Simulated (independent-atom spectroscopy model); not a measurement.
# Microprobe k-ratios of K₃AuO

Material: K₃AuO, density 3.814 g/cm³ (from a cell in the Crystallography Open Database). k-ratios are calculated against notional pure-element standards by Monte Carlo with 8000 tracks; absorption is included, secondary fluorescence is not, and H to Be give no line. Absorption of lines under 1 keV comes from tables that are poor there, so their k-ratios are uncertain by tens of per cent; lines near an edge of the matrix are ill-defined too.

Beam 20 keV at normal incidence, take-off angle 52.5°.

```
 line  mass share (%)  k-ratio  k / mass fraction  escaping fraction  mean depth (nm)
 K Kα            35.5    0.307               0.86               0.71              700
Au Mα            59.7    0.555               0.93               0.76              740
 O Kα             4.8   0.0106               0.22               0.10              810
```

Run: 0.98 s of CPU time on 1 thread of Intel(R) Xeon(R) Processor @ 2.60GHz (shared host), peak memory 0.87 GiB. The time includes the standards where they had not yet been cached.
